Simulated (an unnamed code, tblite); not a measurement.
HfS₃: GFN1-xTB, run from Python

These are simulated results from tblite 0.8.0, not measurements. The cell began as a database structure and was relaxed with r2SCAN+rVV10 in plane waves (unnamed code). All runs are without spin polarisation.

Space group P2_1/m (No. 11), monoclinic; a = 5.104 Å, b = 3.597 Å, c = 8.985 Å, β = 97.4° in the conventional setting, 20.44 Å³ an atom. Hf is surrounded by 8 S at 2.58–2.71 Å; S is surrounded by 1 S at 2.08 Å and 2 Hf at 2.60 Å; S is surrounded by 4 Hf at 2.58–2.71 Å; S is surrounded by 1 S at 2.08 Å and 2 Hf at 2.59 Å.

tblite solves periodic systems at the zone centre alone, so the script builds a cluster of 2×3×1 conventional cells (48 atoms), which folds in a coarse mesh of k points.

The script, run.py:

```python
import json
from ase import Atoms
from ase.build import make_supercell
from ase.units import Bohr, GPa, Hartree
from tblite.interface import Calculator

atoms = Atoms(['Hf', 'Hf', 'S', 'S', 'S', 'S', 'S', 'S'],
              cell=[[5.103587, -0.0, 0.010181], [-0.0, 3.597207, -0.0], [-1.180378, -0.0, 8.906732]],
              scaled_positions=[[0.285051, 0.75, 0.654732], [0.714949, 0.25, 0.345268], [0.876747, 0.75, 0.169915], [0.123253, 0.25, 0.830085], [0.237678, 0.25, 0.446678], [0.762322, 0.75, 0.553322], [0.530197, 0.25, 0.827641], [0.469803, 0.75, 0.172359]],
              pbc=True)
cluster = make_supercell(atoms, [[2, 0, 0], [0, 3, 0], [0, 0, 1]])
calc = Calculator('GFN1-xTB', cluster.numbers, cluster.positions / Bohr, lattice=cluster.cell[:] / Bohr, periodic=cluster.pbc)
calc.set('temperature', 0.02 / Hartree)
calc.set('max-iter', 150)
res = calc.singlepoint()
levels = res.get('orbital-energies') * Hartree
nv = round(res.get('orbital-occupations').sum() / 2)
cells = len(cluster) // len(atoms)
out = {'energy_per_cell': res.get('energy') * Hartree / cells, 'homo': levels[nv - 1], 'lumo': levels[nv],
       'stress': (-res.get('virial') * Hartree / cluster.get_volume() / GPa).tolist(), 'charges': res.get('charges')[:len(atoms)].tolist(), 'electrons': 2 * nv / cells}
json.dump(out, open('results.json', 'w'))
for key, value in out.items():
    print(key, value)
```

Command: `python run.py`.

The log:

```
------------------------------------------------------------
  cycle        total energy    energy error   density error
------------------------------------------------------------
      1     -136.0431208350  -1.3595106E+02   9.5436050E-01
      2     -125.7163259471   1.0326795E+01   2.0312930E+00
      3     -140.5604780616  -1.4844152E+01   6.5391747E-01
      4     -148.1589999544  -7.5985219E+00   2.9625223E-01
      5     -148.6168578775  -4.5785792E-01   1.5829407E-01
      6     -148.3569811614   2.5987672E-01   1.6417356E-01
      7     -148.8518281750  -4.9484701E-01   5.2339324E-02
      8     -148.8917523316  -3.9924157E-02   2.2060854E-02
      9     -148.8980644352  -6.3121036E-03   1.1340258E-02
     10     -148.9001896771  -2.1252419E-03   3.0045938E-03
     11     -148.9003923552  -2.0267811E-04   3.7573169E-04
     12     -148.9003958381  -3.4829021E-06   3.5404421E-04
     13     -148.9003970069  -1.1687372E-06   2.3073069E-04
     14     -148.9003978237  -8.1686383E-07   9.1780912E-05
     15     -148.9003979717  -1.4797388E-07   1.9731687E-05
------------------------------------------------------------

energy_per_cell -675.2977013983395
homo -10.65511278942662
lumo -9.344026714780194
stress [[1.161412815332053, -1.6399249303298011e-06, 0.09093833895574849], [-1.6399249305559289e-06, 0.9826205265310848, 2.4389402403363978e-06], [0.0909383389557487, 2.4389402401373078e-06, -2.9804005359736925]]
charges [0.8839346123875862, 0.8839486369844691, -0.1880118551101955, -0.18802223040693025, -0.5080003039676757, -0.5079939122045171, -0.1879138074914638, -0.18792894303859511]
electrons 44.0
```

The cycle table is in hartree for the whole cluster, and the lines after it are in eV (the energy for one cell). The printed stress is in GPa and positive in compression, and the pressure is its mean diagonal.

GFN1-xTB gives a gap of 1.31 eV. On the same cell, plane-wave PBE (unnamed code, 6×8×4 k points and the special points) gives a gap of 1.09 eV and r2SCAN a gap of 1.45 eV; on shared hosts these took about 82 and 170 core-seconds on the 8-atom cell. Spin-orbit coupling, left out in all these runs, can cut or reorder the gap by tenths of an eV, up to about 1 eV with Pb or Bi. xTB was fitted to molecules, so gaps, charges and pressures of solids can be far off, and the gap also depends on the size of the cluster.

The same script was run on cells scaled at fixed shape and fractional coordinates:

```csv
volume (Å³/atom),energy (meV/atom),"pressure (GPa, positive in compression)",gap (eV)
17.99,76.1,11.72,1.30
19.22,15.4,4.60,1.31
20.44,0.0,-0.28,1.31
21.67,16.0,-3.71,1.30
22.90,54.4,-6.17,1.28
```

A Birch-Murnaghan fit puts the minimum at 20.36 Å³/atom, 0.4 % below the given cell, with a bulk modulus of 69.5 GPa at fixed shape.

xTB was fitted mostly to molecules, and a small cluster samples few k points, so gaps, pressures and kinks along a curve can be far from a solid's.

Spin-orbit coupling is left out, which matters wherever the heavy atoms make up the band edges.
